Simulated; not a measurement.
Crystal: MnPd.

```
Pd Mn
1.0
     2.87700    0.00000    0.00000
     0.00000    2.87700    0.00000
     0.00000    0.00000    3.58500
Pd Mn
1 1
Direct
  0.50000 0.50000 0.50000
  0.00000 0.00000 0.00000
```

- Program: an electronic-structure code
- Task: single point
- Functional: PBE
- Potentials or basis: all-electron LAPW, scalar-relativistic
- Cutoff: 262 eV (chosen from the basis error)
- Basis error allowed: 0.001 eV/atom
- k mesh: 9 × 9 × 8
- Occupations: fermi-dirac, width 0.05 eV
- Spin: collinear spin, ferromagnetic start
- Starting moments: [0.0, 4.0] μB

On this cell: pressure 3.0 GPa; largest force under 0.003 eV/Å; net moment 4.38 μB per cell; site moments Pd +0.35; Mn +3.98 μB; band gap on the k mesh none (metal or under the smearing width).

The same run follows on a disturbed copy (atoms moved at random, drawn with an rms of 0.05 Å):

```
Pd Mn
1.0
     2.87700    0.00000    0.00000
     0.00000    2.87700    0.00000
     0.00000    0.00000    3.58500
Pd Mn
1 1
Direct
  0.50194 0.51187 0.49438
  0.00659 0.00600 0.99254
```

Question: What changes?

Answer: The energy (extrapolated to zero smearing) moves by +0.5 meV/atom; pressure 3.1 GPa; largest force 0.095 eV/Å; net moment 4.38 μB per cell; site moments Pd +0.35; Mn +3.98 μB; band gap on the k mesh none (metal or under the smearing width).

Forces on the atoms (eV/Å):
```
Pd   0.053 -0.067 -0.041
Mn  -0.053  0.067  0.041
```

Stress tensor (GPa, compression positive):
```
 4.73 -0.01 -0.01
-0.01  4.72  0.01
-0.01  0.01 -0.27
```

Time and hardware: of two timed runs behind this (PBE single point; inputs of 2 atoms), the shorter took 34 s of wall time and the longer 3.6 min, on 2 threads of Intel Xeon at 2.7 GHz. Launch command: `dft run input.yaml --threads 2 --pin off --max-ram 6144MiB --backend cpu --events-out ev --progress --plain --runs-dir out`. The hosts were shared, and the program was a development build.
